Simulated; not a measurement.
# Varying the input for In2Au

All trials start from this input:

```yaml
crystal:
  lattice:
    - [0.0, 3.251, 3.251]
    - [3.251, 0.0, 3.251]
    - [3.251, 3.251, 0.0]
  atoms:
    - { symbol: In, position: [0.25, 0.25, 0.25] }
    - { symbol: In, position: [0.75, 0.75, 0.75] }
    - { symbol: Au, position: [0.0, 0.0, 0.0] }
basis:
  ecutwfc: 420
kpoints:
  mp_grid: { grid: [4, 4, 4] }
hamiltonian:
  xc: pbe
scf:
  occupations: { method: gaussian, width: 0.1 }
output:
  forces: true
  stress: true
  eigenvalues: true
```

Command:

```bash
dft run input.yaml --threads 1 --pin off --max-ram 1331MiB --backend cpu --events-out ev --progress --plain --runs-dir out
```

The run converges in 6 SCF iterations on 8 irreducible k-points: pressure 5.66 GPa, no gap.

These settings were drawn at random to show what each does; none of the numbers is a converged property of the crystal. Each trial's input is given as a difference from the reference's; energies are extrapolated to zero smearing where there is one, and pressure is positive in compression.

Trial 1:

```diff
 crystal:
   atoms:
-    - { symbol: In, position: [0.25, 0.25, 0.25] }
+    - { symbol: In, position: [0.25, 0.25, 0.25], spin: -3.0 }
-basis:
-  ecutwfc: 420
+basis: {}
 kpoints:
-  mp_grid: { grid: [4, 4, 4] }
+  mp_grid: { grid: [2, 2, 2] }
 hamiltonian:
+  pseudopotentials: { kind: paw, source: dft }
 scf:
-  occupations: { method: gaussian, width: 0.1 }
+  occupations: { method: fermi_dirac, width: 0.024 }
+  lower_state_search: "off"
+  max_iter: 100
 output:
-  forces: true
+  forces: false
+  populations: true
+magnetization:
+  spin_polarized: true
```

The run converges in 15 SCF iterations on 3 irreducible k-points: at 710 eV, the cutoff that these potentials take when none is typed, pressure 11.02 GPa, no gap, cell moment -0.75 μB, on another set of potentials (valence electrons In 21, Au 19; in the reference In 13, Au 19).

Trial 2 (origin moved):

```diff
 crystal:
   atoms:
-    - { symbol: In, position: [0.25, 0.25, 0.25] }
-    - { symbol: In, position: [0.75, 0.75, 0.75] }
-    - { symbol: Au, position: [0.0, 0.0, 0.0] }
+    - { symbol: In, position: [1.11, 0.833, 0.618] }
+    - { symbol: In, position: [1.61, 1.333, 1.118] }
+    - { symbol: Au, position: [0.86, 0.583, 0.368] }
 hamiltonian:
-  xc: pbe
+  xc: blyp
 scf:
+  lower_state_search: standard
+magnetization:
+  spin_polarized: true
+  initial_magnetization: 4.0
+  spin_locking: { lock_magnetization: hard }
```

The run converges in 10 SCF iterations on 8 irreducible k-points: pressure 26.14 GPa, no gap, cell moment 4.00 μB. It warns that the SCF threshold is loose for the stress.

Trial 3:

```diff
 hamiltonian:
+  hubbard: { sites: [{ species: In, l: d, u: 5.5, j: 0.39 }] }
 scf:
+  convergence: { dr2_threshold: "1e-12 eV" }
```

The run converges in 11 SCF iterations on 8 irreducible k-points: pressure 6.01 GPa, no gap. It warns that the count of filled bands differs between k-points. Under a U the state reached may not be the lowest.

Trial 4:

```diff
 basis:
-  ecutwfc: 420
+  ecutwfc: "27 Ry"
 kpoints:
-  mp_grid: { grid: [4, 4, 4] }
+  mp_grid: { grid: [1, 2, 1] }
 hamiltonian:
-  xc: pbe
+  xc: r2scan
+  hubbard: { sites: [{ species: In, l: d, u: 6.7, j: 0.72 }] }
 scf:
+  max_iter: 300
+phonons:
+  method: fd
```

The program refuses the input:

```text
Error: invalid value for `phonons.supercell`: required by the finite-displacement method on a deck with neither qmesh nor qpoints — the diagonal repeat sets the real-space truncation of the force constants; set supercell: [n1, n2, n3], or qmesh: [n1, n2 …
```

Next try, with these keys changed back:

```diff
-phonons:
-  method: fd
```

The run converges in 11 SCF iterations on 2 irreducible k-points: pressure 34.41 GPa, largest force 2.343 eV/Å, no gap. It warns that the cutoff lies under the recommended one, 500 eV for these potentials; that the count of filled bands differs between k-points; that the mesh lowers the symmetry.

Wall-clock times with 3 atoms in the input, where recorded: PBE single point (2 runs), 2.9 to 8.4 s each; PBE+U single point, 5.9 s; r2SCAN+U single point, 6.8 s; BLYP single point, 7.2 s. They ran on one thread (processor not recorded). The times give a sense of scale, and aren't a controlled comparison. The program was a development build.
